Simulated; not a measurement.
## RuSb2: enthalpy against pressure

RuSb2, Pnnm, a = 5.957 Å, b = 6.664 Å, c = 3.176 Å. The structure is a COD entry; whether it is the stable form wasn't checked. The program: PBEsol, PAW, 420 eV, Γ-centred 6×6×12 mesh on 6 atoms, Gaussian smearing 0.10 eV; no spin polarisation. Cell and atoms are relaxed at each pressure, and no other structure is tried, so the rows at high pressure may lie past a change of phase. y is the enthalpy over the state at zero pressure; there V0 = 21.012 Å³/atom. The pressures are the targets, met within 0.03 GPa.

```tsv
P (GPa)	y (eV/atom)
-1.0	-0.1317
0.0	0.0000
1.0	0.1306
4.0	0.5169
12.0	1.5112
25.0	3.0400
50.0	?
90.0	9.7438
```

Q: Fit y = c1 P + c2 P² + c3 P³ to the other rows, say what c1 and c2 mean, and predict the missing value.

A: Least squares on the rows shown. y = 0.13058 P − 0.00040219 P² + 1.7143×10⁻⁶ P³. Since dH/dP = V, c1 is V0: 0.13058 eV/GPa × 160.2 = 20.919 Å³ against 21.012; c2 = −V0/(2B0) gives B0 = 162 GPa, where a Birch–Murnaghan fit to the volumes of the same runs (not shown) gives 129 GPa: a cubic over this range folds the higher terms into c2. Above P = −c2/(3 c3) = 78 GPa the cubic's slope, the volume, would rise with pressure, so the form fails there. At P = 50.0 the fit asked for gives 5.7378 eV/atom. The run gave 5.7670 eV/atom, so the fit is 0.0292 eV/atom too low, 0.3 % of the span of the series, against an rms of 0.0006 eV/atom on the fitted rows. With a term in P⁴ added, a fit to the same known rows predicts 5.7892 eV/atom, a smaller miss on the other side.

The mesh isn't the same in all rows (6×6×12, 8×6×12).

Run times: 8 of the runs behind this (inputs of 6 atoms) took 1.9 to 5.6 min of wall time each (median 4.2 min), on one thread of Arm Neoverse V1 or Arm Neoverse V2. For example: PBEsol cell relaxation, 1.9 min. Launch command: `dft run input.yaml --threads 1 --pin off --max-ram 2560MiB --backend cpu --events-out ev --progress --plain --runs-dir out`. The hosts were shared, so the times are rough. The program was a development build.
